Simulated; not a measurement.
# MnRh: the effect of functional

The system is MnRh.

```xyz
2
Lattice="2.7222 0.0000 0.0000 0.0000 2.7222 0.0000 0.0000 0.0000 3.4873" Properties=species:S:1:pos:R:3 pbc="T T T"
Rh    1.3611    1.3611    1.7437
Mn    0.0000    0.0000    0.0000
```

The cell isn't the ideal one: volume scaled by 0.94.

Alike in all runs:

- Program: an electronic-structure code
- Task: single point
- Potentials or basis: built-in PAW
- k mesh: 10 × 10 × 8
- Occupations: fermi-dirac, width 0.05 eV
- Spin: collinear spin, ferromagnetic start
- Starting moments: [0.6, 4.0] μB

One run gave: pressure -18.1 GPa; moment 1.72 μB. Which functional did it use?
A. r2SCAN
B. PBEsol
C. LDA

C.

| functional | cutoff | pressure (GPa) | moment (μB) |
| --- | --- | --- | --- |
| LDA | 420 eV (not typed: the program's choice for these potentials) | -18.1 | 1.72 |
| PBEsol | 420 eV (not typed: the program's choice for these potentials) | 0.8 | 2.95 |
| r2SCAN | 500 eV (not typed: the program's choice for these potentials) | 17.0 | 3.82 |

Caveats: the PAW data sets come from PBE, with cores solved anew for the run's functional, which leaves a small shift of forces and pressure; the magnetic or orbital state may not be the lowest (some runs).

Runs at the PBE level aren't shown here.

Wall time of the runs with 2 atoms in the input: PBEsol single point, 22 s; r2SCAN single point, 40 s; LDA single point, 54 s. They ran on one thread of Intel Xeon at 2.3 GHz. Each time covers all that its run computed. The hosts were shared, and the program was a development build.
